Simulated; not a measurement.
## What moves the field gradients of Ba3MgTa2O9?

Cell of run 1: a computed structure from the Materials Project (it need not be an observed phase), taken as it stands.

```cif
data_Ba3MgTa2O9
_symmetry_space_group_name_H-M 'P-3m1'
_symmetry_Int_Tables_number 164
_cell_length_a 5.8434
_cell_length_b 5.8434
_cell_length_c 7.1787
_cell_angle_alpha 90.000
_cell_angle_beta 90.000
_cell_angle_gamma 120.000
loop_
_atom_site_label
_atom_site_type_symbol
_atom_site_symmetry_multiplicity
_atom_site_Wyckoff_symbol
_atom_site_fract_x
_atom_site_fract_y
_atom_site_fract_z
Ba1 Ba 2 d 0.3333 0.6667 0.6641
Ba2 Ba 1 a 0.0000 0.0000 0.0000
Mg Mg 1 b 0.0000 0.0000 0.5000
Ta Ta 2 d 0.3333 0.6667 0.1768
O7 O 6 i 0.8279 0.1721 0.6754
O13 O 3 e 0.5000 0.0000 0.0000
```

One atom of each set is listed.

Relaxed positions (PBE, cell held):

Ba1 (0.3333, 0.6667, 0.6647)
Ba2 (0.0000, 0.0000, 0.0000)
Mg (0.0000, 0.0000, 0.5000)
Ta (0.3333, 0.6667, 0.1770)
O7 (0.8276, 0.1724, 0.6758)
O13 (0.5000, 0.0000, 0.0000)

All runs are DFT with the program (plane waves and PAW, scalar-relativistic unless spin–orbit coupling is named, Γ-centred meshes, Fermi–Dirac smearing where given) in this cell.

Run 1: PBE, gradients read without the response of the cores, atoms as given; 420 eV, 5×5×3 k-points, smearing 0.02 eV.
Run 2: PBE, gradients read without the response of the cores, atoms relaxed; 420 eV, 5×5×3 k-points, smearing 0.02 eV.
Run 3: r2SCAN, gradients read without the response of the cores, at the relaxed atoms; 500 eV, 5×5×3 k-points, smearing 0.02 eV.

```
run  Ba1 V_zz (η)  Ba2 V_zz (η)  Ta V_zz (η)  O7 V_zz (η)  O13 V_zz (η)
  1   0.50 (0.00)  -0.57 (0.00)  2.68 (0.00)  0.64 (0.14)   2.54 (0.04)
  2             ?             ?            ?            ?             ?
  3   0.51 (0.00)  -0.50 (0.00)  2.69 (0.00)  0.83 (0.07)   2.80 (0.05)
```

V_zz in 10²¹ V/m²; 5 of the 6 sets of like atoms are followed.

(1) Estimate the row of run 2.

Answers

(1) Ba1: 0.43 (0.00); Ba2: -0.41 (0.00); Ta: 2.83 (0.00); O7: 0.63 (0.17); O13: 2.53 (0.05). It lies nearest to run 1, from whose tensors on these sites it differs by 0.16 at most (largest principal value of the difference, on Ba2). Taken one at a time, the functional (r2SCAN with its higher cutoff) moves the tensors on these sites by up to 0.28 (largest principal value of the change, on O13), the positions of the atoms (as given or relaxed) by 0.16 (Ba2).

Without spin–orbit coupling the gradients at and beside Ta can be off by some per cent, at some sites by more. In run 3 the atoms aren't at the calculated equilibrium (largest force 0.30 eV/Å). The cell isn't the equilibrium one in run 3 (calculated pressure -5 GPa), and the entry's cell may itself be off.

Time and hardware: 3 timed runs behind this (inputs of 15 atoms) took 6.3 to 15 s of wall time each, on one thread of AMD EPYC 9R45 (Zen 5). Launch command: `dft run input.yaml --threads 1 --pin off --max-ram 3072MiB --backend cpu --events-out ev --progress --plain --runs-dir out`. The hosts were shared, and the program was a development build.
